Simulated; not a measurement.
A (110) slab of ZrS (Fm-3m (No. 225)), 6 planes, outer planes ZrS (top) and ZrS (bottom), with 12 atoms (Zr6S6) in a surface cell of A = 18.872 Å², as cut from the bulk:

```yaml
crystal:
  lattice:
    - [3.65302, 0.00000, 0.00000]
    - [0.00000, 5.16615, 0.00000]
    - [0.00000, 0.00000, 24.13255]
  atoms:
    - { symbol: Zr, position: [0.50000, 0.50000, 0.31078] }
    - { symbol: S, position: [0.50000, 0.00000, 0.31078] }
    - { symbol: Zr, position: [0.00000, 0.00000, 0.38647] }
    - { symbol: S, position: [0.00000, 0.50000, 0.38647] }
    - { symbol: Zr, position: [0.50000, 0.50000, 0.46216] }
    - { symbol: S, position: [0.50000, 0.00000, 0.46216] }
    - { symbol: Zr, position: [0.00000, 0.00000, 0.53784] }
    - { symbol: S, position: [0.00000, 0.50000, 0.53784] }
    - { symbol: Zr, position: [0.50000, 0.50000, 0.61353] }
    - { symbol: S, position: [0.50000, 0.00000, 0.61353] }
    - { symbol: Zr, position: [0.00000, 0.00000, 0.68922] }
    - { symbol: S, position: [0.00000, 0.50000, 0.68922] }
```

Theory: DFT PBEsol, scalar-relativistic, plane waves, PAW. Cutoff 420 eV; k points 10×7×1 on the computed 12-atom cell (Γ-centred); Gaussian smearing, width 0.10 eV; no spin polarisation. The cell repeats along c with a dipole correction in the vacuum.

Against the same 12 atoms in the bulk, the slab as cut lies 3.165 eV higher and the relaxed slab 2.075 eV higher.

Problem. Work out the surface energy before and after relaxation.

Solution. The slab has two faces, so γ = (E_slab − N·E_bulk)/(2A), the mean of both. As cut: 3.165/(2 × 18.872) = 0.0839 eV/Å², and 1 eV/Å² = 16.02 J/m², so γ = 1.34 J/m². Relaxed: 2.075/(2 × 18.872) = 0.0550 eV/Å² = 0.88 J/m². Relaxation recovers 34 % of the cost of cutting.

Problem. What is the ideal work of this cut, per area?

Solution. Griffith's ideal work is 2γ: 2.69 J/m² if the new faces stay rigid, 1.76 J/m² if they relax. One thickness was run, 6 planes, so γ can still shift with it.

Wall times, where recorded: PBEsol cell relaxation (2 atoms), 8.6 s on one thread of Intel Xeon 6975P-C (Granite Rapids); PBEsol single point (2 runs, 2 to 12 atoms), 18 to 80 s each on one thread of AMD EPYC 7R43 (Zen 3); PBEsol relaxation (12 atoms), 9.9 min on one thread of AMD EPYC 7R43 (Zen 3). Launch command: `dft run input.yaml --threads 1 --pin off --max-ram 2560MiB --backend cpu --events-out ev --progress --plain --runs-dir out`. The times give a sense of scale, and aren't a controlled comparison. The hosts were shared, so the times are rough. The program was a development build.
